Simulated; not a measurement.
Runs of the program on NiPt. Symmetry: R-3m, No. 166, trigonal system. Conventional cell: a = 2.707 Å, b = 2.707 Å, c = 12.689 Å, α = 90.00°, β = 90.00°, γ = 120.00°. Pt (site symmetry -3m) is surrounded by 6 Ni at 2.63 Å and 6 Pt at 2.71 Å. Ni (site symmetry -3m) is surrounded by 6 Pt at 2.63 Å and 6 Ni at 2.71 Å. The cell comes from a database or a generator and needn't be the stable form of this composition.

```tsv
task	spin	fixed moment (μB)	k mesh	points for each segment of the path	gap on the mesh (eV)	pressure (GPa)	moment (μB)
single point	collinear, ferromagnetic start	1.5	10 × 10 × 10	-	-	(b)	1.50
single point	collinear, ferromagnetic start	0.5	10 × 10 × 10	-	-	(a)	0.50
band structure	non-collinear, ferromagnetic start, SOC	-	11 × 11 × 11	14	none	-7.6	(c)
single point	collinear, ferromagnetic start	1.2	10 × 10 × 10	-	-	(d)	1.20
single point	collinear, ferromagnetic start	2.0	10 × 10 × 10	-	-	-2.7	2.00
single point	collinear, ferromagnetic start	0.2	10 × 10 × 10	-	-	-8.4	0.20
single point	collinear, program default start	0.0	10 × 10 × 10	-	-	-8.5	0.00
band structure	collinear, ferromagnetic start	-	11 × 11 × 11	14	none	-7.2	1.03
single point	collinear, ferromagnetic start	0.8	10 × 10 × 10	-	-	-7.5	0.80
single point	collinear, ferromagnetic start	1.0	10 × 10 × 10	-	-	-7.1	1.00
```

Alike in all rows: level PBEsol; potentials or basis built-in PAW; cell as given; cutoff (eV) 420; smearing fermi-dirac 0.05 eV.

Fill in the values left out.

(a) -8.0; (b) -5.5; (c) 0.97; (d) -6.6.

Caveats: the PAW data sets come from PBE, with cores solved anew for the run's functional, which leaves a small shift of forces and pressure; the thresholds are loose for stress (some runs); the total moment is fixed, so each spin has its own Fermi level (some runs); spin-orbit coupling is left out, which moves the levels of the heavy elements (some runs).

A k mesh can miss the band edges, and rows without SOC leave out spin-orbit coupling on Pt.

A gap of «none» marks a metal or a gap under the smearing width.

Wall times with 2 atoms in the input: PBEsol single point (8 runs), 4.2 to 6.1 s each; PBEsol band structure, 10 s; PBEsol band structure with spin-orbit coupling, 90 s. They ran on 2 threads of AMD EPYC 7R13 (Zen 3). Launch command: `dft run input.yaml --threads 2 --pin off --max-ram 5632MiB --backend cpu --events-out ev --progress --plain --runs-dir out`. The times give a sense of scale, and aren't a controlled comparison. The hosts were shared, and the program was a development build.
